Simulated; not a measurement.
# CaF2 (P4/mmm): a series of runs, part 2 of 2

The steps go on from the part before.

### 4 Band structure, PBE

input.yaml

```yaml
crystal:
  lattice:
    - [3.749573, 0.0, 0.0]
    - [0.0, 3.749573, 0.0]
    - [0.0, 0.0, 3.022894]
  atoms:
    - { symbol: Ca, position: [0.0, 0.0, 0.5] }
    - { symbol: F, position: [0.5, 0.0, 0.0] }
    - { symbol: F, position: [0.0, 0.5, 0.0] }
hamiltonian:
  xc: pbe
  pseudopotentials: { kind: paw }
kpoints:
  mp_grid: { grid: [7, 7, 9] }
  band_path:
    path:
      - [[0.0, 0.0, 0.0], [0.0, 0.5, 0.0], [0.5, 0.5, 0.0], [0.0, 0.0, 0.0], [0.0, 0.0, 0.5], [0.0, 0.5, 0.5], [0.5, 0.5, 0.5], [0.0, 0.0, 0.5]]
      - [[0.0, 0.5, 0.0], [0.0, 0.5, 0.5]]
      - [[0.5, 0.5, 0.0], [0.5, 0.5, 0.5]]
    npoints: 14
scf:
  occupations: { method: fermi_dirac, width: 0.05 }
  n_extra_bands: 7
output:
  forces: true
  stress: true
  eigenvalues: true
  fatbands: false
```

Potentials or basis: built-in PAW.

Started as:

```console
> dft run input.yaml --threads 2 --pin off --max-ram 5632MiB --backend cpu --events-out ev --progress --plain --runs-dir out
```

Standard output:

```text
Warning: RAYON_NUM_THREADS=2 ignored (pool sized by the plan → 2); use --threads N
scf.n_extra_bands = 7 over 12 filled bands (N_el = 24.0): the run solves 19 bands
Engine: dft, x86_64-unknown-linux-gnu
Pseudopotentials: kind: paw
Pseudopotential: Ca, paw, valence charge 10, recommended cutoff 420 eV (normal), Ca.paw
Pseudopotential: F, paw, valence charge 7, recommended cutoff 420 eV (normal), F.paw
Functional definition: PBE
  parameter kappa = 0.804
  parameter beta = 0.06672455060314922
  exchange = pbe_x(kappa = kappa, mu = beta*pi^2/3)
  correlation = pbe_c(beta = beta)
Crystal: 3 atoms, lattice volume = 42.500 Å³
Basis set: ecut = 420 eV, 819 PW (Γ), exchange–correlation on 54×54×48 points (8 copies of the dense FFT grid, shifted against one another)
[... 38 lines left out ...]
  E_vpaw       = -196.560262  (= ΣTr[D̂ρ^β])
  E_aug_tail   = 0.004140  (compensation charges beyond the density's cutoff)
  E_ewald      = -1592.422510
  E_smearing   = -0.000000  (= −TS)
  E_closure    = 0.000000  (closes the sum)
  Σ components = -3439.088165   (vs F -3439.088165, Δ=0.00e0)
--- Forces (eV/Å), atoms counted from 1 ---
  atom   1  Ca     0.00000000     0.00000000     0.00000000
  atom   2  F      0.00000000    -0.00000000    -0.00000000
  atom   3  F      0.00000000    -0.00000000     0.00000000
  max |Σ_I F_I| component: 3.04e-29 eV/Å
--- Stress (GPa, compression-positive) ---
       -0.140136       0.000000       0.000000
        0.000000      -0.140136       0.000000
        0.000000       0.000000      -0.277866
  P = ⅓ Tr σ = -0.1860 GPa (-1.860 kbar)
--- Band table (eV; the first three rows and the last of 50) ---
  k-point 0: bands = ["-33.8723", "-16.8742", "-16.2387", "-14.8144", "-14.8144", "-14.5596", "1.3449", "1.3449", "2.2240", "2.6025", "3.0796", "3.0796", "8.8270", "10.1662", "11.2696", "11.9446", "12.7001", "12.7001", "19.1315"]
  k-point 1: bands = ["-33.8592", "-16.9557", "-16.2223", "-14.7984", "-14.7984", "-14.5299", "1.2724", "1.2724", "1.9733", "2.4077", "3.0791", "3.0791", "9.1882", "10.5634", "11.5109", "12.0008", "12.7791", "12.7791", "19.2248"]
  k-point 2: bands = ["-33.8256", "-17.1569", "-16.1803", "-14.7575", "-14.7575", "-14.4557", "1.0846", "1.0846", "1.4070", "1.9536", "3.0871", "3.0871", "10.1316", "11.6421", "12.0804", "12.1479", "12.9804", "12.9804", "19.3987"]
  k-point 49: bands = ["-33.7439", "-16.5811", "-16.4754", "-15.2486", "-14.7794", "-14.7758", "1.0117", "1.3266", "1.5175", "1.5487", "2.7472", "3.6127", "10.2619", "11.5702", "11.6199", "12.7620", "13.4660", "17.7283", "18.8390"]
```

Wall time 2.5 s (2 threads of Intel Xeon at 2.70GHz, shared host); peak memory 0.33 GiB.

Results:

```yaml
Free_energy: -3439.0882 eV
Pressure: -0.2 GPa
Band_gap_on_the_k_mesh: 5.21 eV, indirect (least direct gap 5.75 eV)
Band_gap_along_the_path: 5.16 eV, indirect (least direct gap 5.75 eV)
```

Levels at the corners of the path, in eV from the valence-band top:
| point | band 8 | band 9 | band 10 | band 11 | band 12 | band 13 | band 14 | band 15 | band 16 | band 17 |
| --- | --- | --- | --- | --- | --- | --- | --- | --- | --- | --- |
| Γ | -2.33 | -1.45 | -1.07 | -0.59 | -0.59 | 5.16 | 6.49 | 7.60 | 8.27 | 9.03 |
| X | -1.78 | -1.61 | -1.55 | -1.39 | -1.25 | 6.30 | 7.83 | 8.28 | 9.09 | 9.32 |
| M | -2.99 | -1.58 | -1.58 | -1.11 | -0.08 | 7.13 | 7.71 | 9.86 | 10.04 | 10.04 |
| Γ | -2.33 | -1.45 | -1.07 | -0.59 | -0.59 | 5.16 | 6.49 | 7.60 | 8.27 | 9.03 |
| Z | -2.97 | -2.97 | -2.50 | -0.54 | -0.54 | 8.56 | 8.79 | 9.41 | 9.72 | 9.72 |
| R | -2.53 | -2.19 | -1.79 | -1.34 | -1.08 | 8.03 | 8.10 | 9.17 | 9.51 | 9.57 |
| A | -2.39 | -2.12 | -2.12 | -0.81 | 0.00 | 6.44 | 7.79 | 7.79 | 9.05 | 9.95 |
| Z | -2.97 | -2.97 | -2.50 | -0.54 | -0.54 | 8.56 | 8.79 | 9.41 | 9.72 | 9.72 |
| X | -1.78 | -1.61 | -1.55 | -1.39 | -1.25 | 6.30 | 7.83 | 8.28 | 9.09 | 9.32 |
| R | -2.53 | -2.19 | -1.79 | -1.34 | -1.08 | 8.03 | 8.10 | 9.17 | 9.51 | 9.57 |
| M | -2.99 | -1.58 | -1.58 | -1.11 | -0.08 | 7.13 | 7.71 | 9.86 | 10.04 | 10.04 |
| A | -2.39 | -2.12 | -2.12 | -0.81 | 0.00 | 6.44 | 7.79 | 7.79 | 9.05 | 9.95 |

Caveat: the k mesh misses the band edges, so the gap on the mesh is wider than the one along the path; the pressure holds a Pulay correction of +0.6 GPa for the finite cutoff.

### 5 Band structure, PBEsol

Edit input.yaml of step 4 so:

```diff
@@ -10,3 +10,3 @@
 hamiltonian:
-  xc: pbe
+  xc: pbesol
   pseudopotentials: { kind: paw }
@@ -28 +28,5 @@
   fatbands: false
+  write_density: true
+  write_potential: true
+  elf: true
+  volumetric_format: npy
```

Started as:

```console
> dft run input.yaml --threads 2 --pin off --max-ram 5632MiB --backend cpu --events-out ev --progress --plain --runs-dir out
```

Run time: 3.1 s. Hardware: 2 threads of Intel Xeon at 2.70GHz, shared host; peak memory 0.34 GiB.

Results (log left out):

* Free energy: -3400.1405 eV
* Pressure: -3.9 GPa
* Band gap on the k mesh: 5.10 eV, indirect (least direct gap 5.64 eV)
* Band gap along the path: 5.04 eV, indirect (least direct gap 5.64 eV)

Stress tensor (GPa, compression positive):
```
-3.75  0.00  0.00
 0.00 -3.75  0.00
 0.00  0.00 -4.16
```

Levels at the corners of the path, in eV from the valence-band top:
```tsv
point	band 10	band 11	band 12	band 13	band 14	band 15
Γ	-1.08	-0.60	-0.60	5.04	6.32	7.56
X	-1.57	-1.41	-1.26	6.22	7.76	8.27
M	-1.60	-1.12	-0.08	7.08	7.67	9.88
Γ	-1.08	-0.60	-0.60	5.04	6.32	7.56
Z	-2.54	-0.55	-0.55	8.51	8.80	9.40
R	-1.82	-1.35	-1.10	8.02	8.06	9.17
A	-2.14	-0.83	0.00	6.36	7.74	7.74
Z	-2.54	-0.55	-0.55	8.51	8.80	9.40
X	-1.57	-1.41	-1.26	6.22	7.76	8.27
R	-1.82	-1.35	-1.10	8.02	8.06	9.17
M	-1.60	-1.12	-0.08	7.08	7.67	9.88
A	-2.14	-0.83	0.00	6.36	7.74	7.74
```

Caveat: the k mesh misses the band edges, so the gap on the mesh is wider than the one along the path; the pressure holds a Pulay correction of +0.6 GPa for the finite cutoff; the PAW data sets come from PBE, with cores solved anew for the run's functional, which leaves a small shift of forces and pressure.

### 6 Single point, r2SCAN, 13.32 Å³/atom (volume scaled by 0.94)

input.yaml

```yaml
crystal:
  lattice:
    - [3.6730296244, 0.0, 0.0]
    - [0.0, 3.6730296244, 0.0]
    - [0.0, 0.0, 2.9611849705]
  atoms:
    - { symbol: Ca, position: [0.0, 0.0, 0.5] }
    - { symbol: F, position: [0.5, 0.0, 0.0] }
    - { symbol: F, position: [0.0, 0.5, 0.0] }
hamiltonian:
  xc: r2scan
  pseudopotentials: { kind: paw }
kpoints:
  mp_grid: { grid: [7, 7, 9] }
scf:
  occupations: { method: fermi_dirac, width: 0.05 }
output:
  forces: true
  stress: true
  eigenvalues: true
```

Potentials or basis: built-in PAW.

Started as:

```console
> dft run input.yaml --threads 2 --pin off --max-ram 5632MiB --backend cpu --events-out ev --progress --plain --runs-dir out
```

Run time: 3.4 s. Hardware: 2 threads of Intel Xeon at 2.70GHz, shared host; peak memory 0.41 GiB.

The run converged. Its results:

```
Free energy            : -3447.3667 eV
Pressure               : 1.8 GPa
Band gap on the k mesh : 5.87 eV, indirect (least direct gap 6.44 eV)
```

Caveat: odd divisions of the mesh miss points on the zone boundary, where band edges often lie, so the gap on the mesh can be too wide; the PAW data sets come from PBE, with cores solved anew for the run's functional, which leaves a small shift of forces and pressure.

### 7 Single point, r2SCAN, 13.60 Å³/atom (volume scaled by 0.96)

Edit input.yaml of step 6 so:

```diff
@@ -2,5 +2,5 @@
   lattice:
-    - [3.6730296244, 0.0, 0.0]
-    - [0.0, 3.6730296244, 0.0]
-    - [0.0, 0.0, 2.9611849705]
+    - [3.6988968825, 0.0, 0.0]
+    - [0.0, 3.6988968825, 0.0]
+    - [0.0, 0.0, 2.9820390729]
   atoms:
@@ -20 +20,5 @@
   eigenvalues: true
+  write_density: true
+  write_potential: true
+  elf: true
+  volumetric_format: npy
```

Started as:

```console
> dft run input.yaml --threads 2 --pin off --max-ram 5632MiB --backend cpu --events-out ev --progress --plain --runs-dir out
```

It took 3.8 s on 2 threads of Intel Xeon at 2.70GHz, shared host; peak memory 0.43 GiB.

Results (log left out):

- Free energy: -3447.3710 eV
- Pressure: -0.1 GPa
- Band gap on the k mesh: 5.87 eV, indirect (least direct gap 6.43 eV)

Caveat: odd divisions of the mesh miss points on the zone boundary, where band edges often lie, so the gap on the mesh can be too wide; the PAW data sets come from PBE, with cores solved anew for the run's functional, which leaves a small shift of forces and pressure.

### 8 Single point, r2SCAN, 13.88 Å³/atom (volume scaled by 0.98)

Edit input.yaml of step 7 so:

```diff
@@ -2,5 +2,5 @@
   lattice:
-    - [3.6988968825, 0.0, 0.0]
-    - [0.0, 3.6988968825, 0.0]
-    - [0.0, 0.0, 2.9820390729]
+    - [3.7244073223, 0.0, 0.0]
+    - [0.0, 3.7244073223, 0.0]
+    - [0.0, 0.0, 3.0026055095]
   atoms:
```

Started as:

```console
> dft run input.yaml --threads 2 --pin off --max-ram 5632MiB --backend cpu --events-out ev --progress --plain --runs-dir out
```

It took 4.1 s on 2 threads of Intel Xeon at 2.70GHz, shared host; peak memory 0.45 GiB.

Results (log left out):

| Property | Result |
| --- | --- |
| Free energy | -3447.3658 eV |
| Pressure | -1.8 GPa |
| Band gap on the k mesh | 5.87 eV, indirect (least direct gap 6.42 eV) |

Caveat: odd divisions of the mesh miss points on the zone boundary, where band edges often lie, so the gap on the mesh can be too wide; the PAW data sets come from PBE, with cores solved anew for the run's functional, which leaves a small shift of forces and pressure.

### 9 Single point, r2SCAN, 14.17 Å³/atom

Edit input.yaml of step 8 so:

```diff
@@ -2,5 +2,5 @@
   lattice:
-    - [3.7244073223, 0.0, 0.0]
-    - [0.0, 3.7244073223, 0.0]
-    - [0.0, 0.0, 3.0026055095]
+    - [3.749573, 0.0, 0.0]
+    - [0.0, 3.749573, 0.0]
+    - [0.0, 0.0, 3.022894]
   atoms:
@@ -20,5 +20 @@
   eigenvalues: true
-  write_density: true
-  write_potential: true
-  elf: true
-  volumetric_format: npy
```

Potentials or basis: built-in PAW.

Started as:

```console
> dft run input.yaml --threads 2 --pin off --max-ram 5632MiB --backend cpu --events-out ev --progress --plain --runs-dir out
```

It took 3.1 s on 2 threads of Intel Xeon at 2.70GHz, shared host; peak memory 0.44 GiB.

It converged, with:

```
Free energy            : -3447.3520 eV
Pressure               : -3.3 GPa
Band gap on the k mesh : 5.87 eV, indirect (least direct gap 6.40 eV)
```

Caveat: odd divisions of the mesh miss points on the zone boundary, where band edges often lie, so the gap on the mesh can be too wide; the PAW data sets come from PBE, with cores solved anew for the run's functional, which leaves a small shift of forces and pressure.

### 10 Single point, r2SCAN, 14.45 Å³/atom (volume scaled by 1.02)

Edit input.yaml of step 9 so:

```diff
@@ -2,5 +2,5 @@
   lattice:
-    - [3.749573, 0.0, 0.0]
-    - [0.0, 3.749573, 0.0]
-    - [0.0, 0.0, 3.022894]
+    - [3.774405333, 0.0, 0.0]
+    - [0.0, 3.774405333, 0.0]
+    - [0.0, 0.0, 3.042913749]
   atoms:
```

Started as:

```console
> dft run input.yaml --threads 2 --pin off --max-ram 5632MiB --backend cpu --events-out ev --progress --plain --runs-dir out
```

Wall time 2.9 s (2 threads of Intel Xeon at 2.70GHz, shared host); peak memory 0.44 GiB.

Results (log left out):

* Free energy: -3447.3307 eV
* Pressure: -4.7 GPa
* Band gap on the k mesh: 5.86 eV, indirect (least direct gap 6.38 eV)

Caveat: odd divisions of the mesh miss points on the zone boundary, where band edges often lie, so the gap on the mesh can be too wide; the PAW data sets come from PBE, with cores solved anew for the run's functional, which leaves a small shift of forces and pressure.

### 11 Single point, r2SCAN, 14.73 Å³/atom (volume scaled by 1.04)

Edit input.yaml of step 10 so:

```diff
@@ -2,5 +2,5 @@
   lattice:
-    - [3.774405333, 0.0, 0.0]
-    - [0.0, 3.774405333, 0.0]
-    - [0.0, 0.0, 3.042913749]
+    - [3.7989151453, 0.0, 0.0]
+    - [0.0, 3.7989151453, 0.0]
+    - [0.0, 0.0, 3.0626734829]
   atoms:
@@ -20 +20,5 @@
   eigenvalues: true
+  write_density: true
+  write_potential: true
+  elf: true
+  volumetric_format: npy
```

Started as:

```console
> dft run input.yaml --threads 2 --pin off --max-ram 5632MiB --backend cpu --events-out ev --progress --plain --runs-dir out
```

Wall time 4 s (2 threads of Intel Xeon at 2.70GHz, shared host); peak memory 0.45 GiB.

It converged, with:

```yaml
Free_energy: -3447.3026 eV
Pressure: -5.9 GPa
Band_gap_on_the_k_mesh: 5.85 eV, indirect (least direct gap 6.37 eV)
```

Caveat: odd divisions of the mesh miss points on the zone boundary, where band edges often lie, so the gap on the mesh can be too wide; the PAW data sets come from PBE, with cores solved anew for the run's functional, which leaves a small shift of forces and pressure.

### 12 Single point, r2SCAN, 15.02 Å³/atom (volume scaled by 1.06)

Edit input.yaml of step 11 so:

```diff
@@ -2,5 +2,5 @@
   lattice:
-    - [3.7989151453, 0.0, 0.0]
-    - [0.0, 3.7989151453, 0.0]
-    - [0.0, 0.0, 3.0626734829]
+    - [3.8231127094, 0.0, 0.0]
+    - [0.0, 3.8231127094, 0.0]
+    - [0.0, 0.0, 3.0821814832]
   atoms:
@@ -20,5 +20 @@
   eigenvalues: true
-  write_density: true
-  write_potential: true
-  elf: true
-  volumetric_format: npy
```

Potentials or basis: built-in PAW.

Started as:

```console
> dft run input.yaml --threads 2 --pin off --max-ram 5632MiB --backend cpu --events-out ev --progress --plain --runs-dir out
```

It took 3.5 s on 2 threads of Intel Xeon at 2.70GHz, shared host; peak memory 0.44 GiB.

The run converged. Its results:

```yaml
Free_energy: -3447.2684 eV
Pressure: -7.0 GPa
Band_gap_on_the_k_mesh: 5.84 eV, indirect (least direct gap 6.35 eV)
```

Caveat: odd divisions of the mesh miss points on the zone boundary, where band edges often lie, so the gap on the mesh can be too wide; the PAW data sets come from PBE, with cores solved anew for the run's functional, which leaves a small shift of forces and pressure.

### 13 Equation of state, r2SCAN

Potentials or basis: built-in PAW.

No new run: the results of the series are fitted here.

Results:

| Property | Result |
| --- | --- |
| Equilibrium volume | 13.58 Å³/atom |
| Bulk modulus at fixed shape and positions | 87 GPa |
| Pressure derivative of the bulk modulus | 4.6 |

Energy against volume, from the lowest point:
| volume (Å³/atom) | energy (meV/atom) |
| --- | --- |
| 13.317 | 1.44 |
| 13.600 | 0.00 |
| 13.883 | 1.75 |
| 14.167 | 6.34 |
| 14.450 | 13.46 |
| 14.733 | 22.83 |
| 15.017 | 34.21 |

Caveat: the cell was scaled at fixed shape and fractional positions, which overstates the stiffness of a crystal with free parameters, most of all of layers and chains; the PAW data sets were made with another functional, which shifts forces and pressure a little.

### 14 The runs side by side

| task | level | k mesh | cutoff (eV) | points for each segment of the path | gap on the mesh (eV) | pressure (GPa) |
| --- | --- | --- | --- | --- | --- | --- |
| band structure | PBE0 | 4 × 4 × 6 | 420 | 4 | 8.26 | -2.2 |
| band structure | LDA | 7 × 7 × 9 | 420 | 14 | 4.96 | -8.1 |
| band structure | PBE | 7 × 7 × 9 | 420 | 14 | 5.21 | -0.2 |
| band structure | PBEsol | 7 × 7 × 9 | 420 | 14 | 5.10 | -3.9 |
| equation of state | r2SCAN | 7 × 7 × 9 | 500 | - | - | - |

Alike in all rows: potentials or basis built-in PAW; no spin polarisation; cell as given; smearing fermi-dirac 0.05 eV.

On the cell as given the gap runs from 4.90 eV (LDA) to 8.26 eV (PBE0); the meshes differ, which moves gaps too. The pressure there spans -8.1 GPa (LDA) to -0.2 GPa (PBE); a positive pressure means that this level wants a larger cell, a negative one a smaller.

Caveats: the PAW data sets come from PBE, with cores solved anew for the run's functional, which leaves a small shift of forces and pressure (some runs); the k mesh misses the band edges, so the gap on the mesh is wider than the one along the path (some runs); the thresholds are loose for stress (some runs); the cell was scaled at fixed shape and fractional positions, which overstates the stiffness of a crystal with free parameters, most of all of layers and chains (some runs); the PAW data sets were made with another functional, which shifts forces and pressure a little (some runs).

Total energies depend on the potentials used, so only differences within one code and one set of settings carry meaning.
